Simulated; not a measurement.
# IrO2: response to strain, part 2 of 2

IrO2 is deformed so: equal xx and yy strain of +3 %. What stress and forces result, by LAPW, PAW and all-electron datasets made for the crystal?

DFT PBEsol; a database cell (COD). «Crystal datasets» are all-electron PAW datasets made for this crystal. Earlier steps stand in the parts before.

## Step 5: All-electron PAW on datasets made for the crystal

input.yaml

```yaml
crystal:
  lattice:
    - [4.63397, 0.0, 0.0]
    - [0.0, 4.63397, 0.0]
    - [0.0, 0.0, 3.146]
  atoms:
    - { symbol: Ir, position: [0.0, 0.0, 0.0] }
    - { symbol: Ir, position: [0.5, 0.5, 0.5] }
    - { symbol: O, position: [0.311, 0.311, 0.0] }
    - { symbol: O, position: [0.189, 0.811, 0.5] }
    - { symbol: O, position: [0.689, 0.689, 0.0] }
    - { symbol: O, position: [0.811, 0.189, 0.5] }
kpoints:
  mp_grid: { grid: [8, 8, 11] }
scf:
  occupations: { method: fermi_dirac, width: 0.05 }
hamiltonian:
  xc: pbesol
  pseudopotentials: { kind: all_electron, datasets: crystal }
output:
  forces: true
  stress: true
  eigenvalues: true
  efg: { contact_densities: true }
```

Command:

```bash
> dft run input.yaml --threads 2 --pin off --max-ram 8192MiB --backend cpu --events-out ev --progress --plain --runs-dir out
```

Log:

```text
hamiltonian.pseudopotentials.datasets: crystal makes datasets for this crystal and solves the spheres of its atoms anew in each pass: cutoff 460.0 eV, the density's 1840.0 eV; for an error of 0.50 meV an atom under PBE, 3.0 meV for the cell; an energy difference from a run of another recipe may be off by several times the error for the cell, under r2SCAN by more, where some 0.1 meV an atom stays at smaller errors; O in spheres of 0.900 Å, 6 of its electrons in bands; Ir in spheres of 1.095 Å, 17 of its electrons in bands, 14 on its site; only band paths and densities of states list, in semicore columns, the levels of the semicore shells that are solved separately: 4f of Ir
band count auto-derived: 37 (N_el = 58.0; filled up to band 29; 35 by the electrons, moments and atoms)
Ir: output.efg is read without spin–orbit coupling, which moves field gradients at and beside such atoms by some per cent and up to a factor of two; PAW files take it under magnetization.noncollinear and magnetization.spin_orbit
Engine: dft
Pseudopotentials: kind: all_electron
Pseudopotential: Ir, paw, valence charge 31, recommended cutoff 460 eV (normal), Koelling and Harmon's equation, gaussian nucleus
Pseudopotential: O, paw, valence charge 6, recommended cutoff 460 eV (normal), Koelling and Harmon's equation, gaussian nucleus
Functional definition: PBEsol
  exchange = pbesol_x
  correlation = pbesol_c
Crystal: 6 atoms, lattice volume = 67.556 Å³
Basis set: ecut = 460 eV, 1511 PW (Γ), exchange–correlation on 72×72×48 points (8 copies of the dense FFT grid, shifted against one another)
Bands: 37, of which v1, the nominal top of the filled ones, is band 29 counted from 1 (28 counted from 0)
Symmetry: 16 space group operations
Space group: P42/mnm (ITA 136), of the structure as read, at distance tolerance 4.1e-5 Å
k-points: 90 of 704
Non-local potential: Ir, projectors of the file, l = 0: 2, l = 1: 2, l = 2: 1
Non-local potential: O, projectors of the file, l = 0: 1, l = 1: 2
PAW form: soft (Blöchl's): semilocal exchange-correlation on the pseudo side does not see the compensation charge
PAW one-centre angular grid: Ir, 590 points (default); XC on its mesh's 1741 points in the sphere
PAW one-centre angular grid: O, 110 points (default); XC on its mesh's 1909 points in the sphere
Initial density: superposition of atomic densities (neutral atoms: chi_scale 0, normalization atom)
Initial wavefunctions: pseudopotential atomic-orbital guess
Functional: x = pbesol(κ = 0.804, μ = 0.12345679012345678), c = pbesol(β = 0.046)
iter 1 solved again at ethr=5.52e-2 eV; its pass at ethr=1.00e-1 eV (dr2=3.20e1 eV) is discarded
SCF iter   1: F=—  HF=-977948.480830 eV  |F-HF|=—  |Δ(HF+E_count)|=         —  Δρ=2.16e-1  dr2=3.13e1  ethr=5.52e-2  ⟨swp⟩=2.1  Hψ=16650  notcnv=0
preconditioner: auto → Kerker (q_TF=auto, 2.660 Å⁻¹)  [metal: Δε(μ)=0.005 eV  Ē_g=13.064 eV  σ=0.050 eV  W_gap=0.03  n_scr=18 (ndim 8)  ℏωp=29.3 eV  f_vac=0.009  D(μ)=4.16/eV (n_scr^D=38)]
iter 2 solved again at ethr=2.43e-3 eV; its pass at ethr=5.39e-2 eV (dr2=1.41e0 eV) is discarded
SCF iter   2: F=—  HF=-977941.728080 eV  |F-HF|=—  |Δ(HF+E_count)|=    6.75e0  Δρ=6.38e-2  dr2=1.35e0  ethr=2.43e-3  ⟨swp⟩=3.5  Hψ=13853  notcnv=0  defer=10
SCF iter   3: F=—  HF=-977941.403410 eV  |F-HF|=—  |Δ(HF+E_count)|=   3.25e-1  Δρ=3.34e-2  dr2=2.54e-1  ethr=2.33e-3  ⟨swp⟩=3.3  Hψ=6899  notcnv=0  defer=5
SCF iter   4: F=—  HF=-977941.414431 eV  |F-HF|=—  |Δ(HF+E_count)|=   1.10e-2  Δρ=1.14e-2  dr2=3.36e-2  ethr=4.37e-4  ⟨swp⟩=4.4  Hψ=7467  notcnv=0  defer=10
SCF iter   5: F=—  HF=-977941.411865 eV  |F-HF|=—  |Δ(HF+E_count)|=   2.57e-3  Δρ=2.50e-3  dr2=5.71e-3  ethr=5.79e-5  ⟨swp⟩=3.5  Hψ=8482  notcnv=0  defer=5
SCF iter   6: F=—  HF=-977941.413761 eV  |F-HF|=—  |Δ(HF+E_count)|=   1.90e-3  Δρ=7.21e-4  dr2=3.82e-4  ethr=9.84e-6  ⟨swp⟩=2.5  Hψ=6086  notcnv=0  defer=1
SCF iter   7: F=—  HF=-977941.413790 eV  |F-HF|=—  |Δ(HF+E_count)|=   2.88e-5  Δρ=3.12e-4  dr2=9.97e-5  ethr=6.59e-7  ⟨swp⟩=2.9  Hψ=7411  notcnv=0
SCF iter   8: F=—  HF=-977941.413822 eV  |F-HF|=—  |Δ(HF+E_count)|=   3.28e-5  Δρ=9.24e-5  dr2=9.06e-6  ethr=1.72e-7  ⟨swp⟩=2.6  Hψ=6095  notcnv=0
SCF iter   9: F=—  HF=-977941.413827 eV  |F-HF|=—  |Δ(HF+E_count)|=   4.86e-6  Δρ=2.90e-5  dr2=6.47e-7  ethr=1.56e-8  ⟨swp⟩=3.0  Hψ=7234  notcnv=0
SCF iter  10: F=-977941.413828 eV  HF=-977941.413828 eV  |F-HF|=2.00e-8  |Δ(HF+E_count)|=   7.52e-7  Δρ=8.96e-6  dr2=3.11e-8  ethr=1.12e-9  ⟨swp⟩=3.0  Hψ=7294  notcnv=0
WARN: these bands are not tested for levels that they lack, and near the highest can lack one: the test was left open at 1 of its k-points (by spin channel)
1 of the run's printed levels, from 16.97 eV on, may lie off, as they stand: their residual norms reach 0.019 eV (residual_norms_ev in the JSON report holds each one's)
SCF 1 converged in 10 iterations: F = -977941.413838 eV  dr2 = 3.11e-8
  Residual-converged pass: ⟨swp⟩=3.7  Hψ=7381  notcnv=0  max |occ|·‖R‖ = 6.6e-6 eV (tolerance 6.7e-6 eV)  dr2=3.13e-8  dr2_onsite=1.39e-8  max |Δocc| = 4.3e-10
SCF converged after 10 iterations
Free energy (F): -977941.413838 eV
Harris-Foulkes:  -977941.413838 eV  (|F-HF|=2.00e-8)
Internal energy: -977941.388018 eV  (E = F + TS)
E sigma→0 (E₀):  -977941.400928 eV
Entropy (-TS):   -0.025820 eV (-4.303 meV/atom)
Past the cutoff: the bands carry plane waves up to 1.75 times it, of which those up to 1.5 times it add -0.000257 eV an atom, each by itself; the spheres take 0.000160 eV an atom off the energy for waves past 1.75 times it
By the cutoff:   a pressure is off by up to 0.007 GPa (1.2 times the spheres' own share and the shells' term, over an atom's volume, and 0.004 GPa: a bound that held against runs at twice the plane waves)
Past the cutoffs: a stress includes 0.0038 GPa for waves and charges beyond them, in addition to the slope of what the spheres take
In the spheres:  the bands' charges fall short by 5.0e-7 e at most (sound up to 1e-3), those of shells solved beside the bands by 2.8e-8 e (sound up to 5e-4)
Fermi energy:    15.810757 eV
--- Per-component energies (eV) ---
  The terms above E_closure are by the made datasets' own strengths, without shells solved beside the bands.
--- Forces (eV/Å), atoms counted from 1 ---
  atom   1  Ir     0.00000000    -0.00000000     0.00000000
  atom   2  Ir    -0.00000000    -0.00000000    -0.00000000
  atom   3  O     -0.43799763    -0.43799763     0.00000000
  atom   4  O      0.43799763    -0.43799763     0.00000000
  atom   5  O      0.43799763     0.43799763    -0.00000000
  atom   6  O     -0.43799763     0.43799763    -0.00000000
  max |Σ_I F_I| component: 1.11e-16 eV/Å
--- Stress (GPa, compression-positive) ---
      -18.281900      -0.000000       0.000000
       -0.000000     -18.281900      -0.000000
        0.000000      -0.000000      -7.794430
  P = ⅓ Tr σ = -14.7861 GPa (-147.861 kbar)
  It holds what live shells' own plane waves past their cutoff add
--- PAW observables at the nuclei: V_zz in 10²¹ V/m², potentials from the cell's mean, atoms counted from 1 ---
  atom   1  Ir V_zz =   -18.104973   η = 0.8697   by run symmetry: allowed
            electrostatic potential = -15778.716806 V   contact ρ = 11145624.278009 e/Å³
  atom   2  Ir V_zz =   -18.104973   η = 0.8697   by run symmetry: allowed
            electrostatic potential = -15778.716806 V   contact ρ = 11145624.278009 e/Å³
  atom   3  O  V_zz =    -9.788481   η = 0.2887   by run symmetry: allowed
            electrostatic potential = -627.063358 V   contact ρ = 2144.052444 e/Å³
  atom   4  O  V_zz =    -9.788481   η = 0.2887   by run symmetry: allowed
            electrostatic potential = -627.063358 V   contact ρ = 2144.052444 e/Å³
  atom   5  O  V_zz =    -9.788481   η = 0.2887   by run symmetry: allowed
            electrostatic potential = -627.063358 V   contact ρ = 2144.052444 e/Å³
  atom   6  O  V_zz =    -9.788481   η = 0.2887   by run symmetry: allowed
            electrostatic potential = -627.063358 V   contact ρ = 2144.052444 e/Å³
--- Band table (eV; the first three rows and the last of 90) ---
  k-point 0: bands = ["-77.4933", "-77.4923", "-34.3974", "-34.3974", "-34.3266", "-34.3160", "-34.1984", "-34.1984", "-4.9380", "-3.8266", "-2.8243", "-2.8243", "6.3689", "6.6680", "8.0951", "8.0951", "8.4056", "11.0056", "11.0112", "11.0112", "12.3517", "12.9975", "12.9975", "13.2382", "13.3046", "13.5590", "13.5590", "13.6918", "14.0037", "16.1962", "16.9368"]
  k-point 1: bands = ["-77.4931", "-77.4921", "-34.3968", "-34.3968", "-34.3355", "-34.3254", "-34.1972", "-34.1972", "-4.8569", "-3.7770", "-2.8714", "-2.8714", "6.4862", "6.7573", "8.1496", "8.1496", "8.4919", "10.6484", "11.0884", "11.0884", "11.8071", "12.4794", "12.4794", "13.3015", "13.6628", "13.7936", "13.8482", "14.0768", "14.0768", "16.4094", "16.8491"]
  k-point 2: bands = ["-77.4924", "-77.4915", "-34.3949", "-34.3949", "-34.3592", "-34.3503", "-34.1939", "-34.1939", "-4.6290", "-3.6486", "-2.9951", "-2.9951", "6.8236", "7.0054", "8.3080", "8.3080", "8.7478", "9.8809", "10.9040", "11.2548", "11.2548", "11.8294", "11.8294", "13.3915", "13.5075", "13.9178", "14.0899", "14.7499", "14.7499", "16.5964", "16.9167"]
  k-point 89: bands = ["-77.4900", "-77.4900", "-34.4326", "-34.4326", "-34.3893", "-34.3893", "-34.1835", "-34.1835", "-3.4553", "-3.4553", "-3.4247", "-3.4247", "7.9013", "7.9013", "8.3634", "8.3634", "8.7039", "8.7039", "10.2085", "10.2085", "11.7992", "11.7992", "12.5017", "12.5017", "14.2264", "14.2264", "14.5219", "14.5219", "15.4290", "15.4290", "18.2270"]
```

Wall time 58 s (2 threads of Arm Neoverse V2, shared host); peak memory 3 GiB.

Read from it: pressure -14.79 GPa; largest force 0.619 eV/Å; Vzz Ir1 -18.10 (η = 0.87), O3 -9.79 (η = 0.29) (10²¹ V/m²).

## Step 6: Side by side

Stress (GPa, compression positive):

| method | xx | yy | zz | yz | xz | xy |
| --- | --- | --- | --- | --- | --- | --- |
| LAPW | -18.28 | -18.28 | -7.79 | 0.00 | 0.00 | 0.00 |
| PAW | -18.34 | -18.34 | -7.93 | 0.00 | 0.00 | 0.00 |
| crystal datasets | -18.28 | -18.28 | -7.79 | 0.00 | 0.00 | 0.00 |

Forces (eV/Å):

| atom | LAPW x | LAPW y | LAPW z | PAW x | PAW y | PAW z | crystal datasets x | crystal datasets y | crystal datasets z |
| --- | --- | --- | --- | --- | --- | --- | --- | --- | --- |
| Ir1 | 0.000 | 0.000 | 0.000 | 0.000 | 0.000 | 0.000 | 0.000 | 0.000 | 0.000 |
| Ir2 | 0.000 | 0.000 | 0.000 | 0.000 | 0.000 | 0.000 | 0.000 | 0.000 | 0.000 |
| O3 | -0.438 | -0.438 | 0.000 | -0.435 | -0.435 | 0.000 | -0.438 | -0.438 | 0.000 |
| O4 | 0.438 | -0.438 | 0.000 | 0.435 | -0.435 | 0.000 | 0.438 | -0.438 | 0.000 |
| O5 | 0.438 | 0.438 | 0.000 | 0.435 | 0.435 | 0.000 | 0.438 | 0.438 | 0.000 |
| O6 | -0.438 | 0.438 | 0.000 | -0.435 | 0.435 | 0.000 | -0.438 | 0.438 | 0.000 |

```
          method  pressure (GPa)  largest force (eV/Å)  Vzz Ir1 (10²¹ V/m²)  Vzz O3 (10²¹ V/m²)  SCF cycles, all passes
            LAPW          -14.79                 0.619                    –                   –                       9
             PAW          -14.87                 0.615               -18.21               -9.99                       7
crystal datasets          -14.79                 0.619               -18.10               -9.79                      10
```

## Step 7: Results

This closing draws on all 2 parts.

| quantity | value |
| --- | --- |
| pressure | LAPW -14.79, PAW -14.87, crystal datasets -14.79 GPa |
| largest shear or deviatoric stress (LAPW) | 6.99 GPa |

**Reading.** The largest part of the stress beyond the pressure is 6.99 GPa in size, in the zz component; the atoms are carried along and not relaxed. No run of the undeformed cell stands beside it, so the pressure holds what the given cell had before the change. PAW: stress within 0.13 GPa of LAPW, forces within 3 meV/Å. Crystal datasets: stress within 0.01 GPa of LAPW, forces within 1 meV/Å. Spin-orbit coupling is left out, though the cell holds Ir; in elements this heavy it can shift bands and gaps by tenths of an eV.
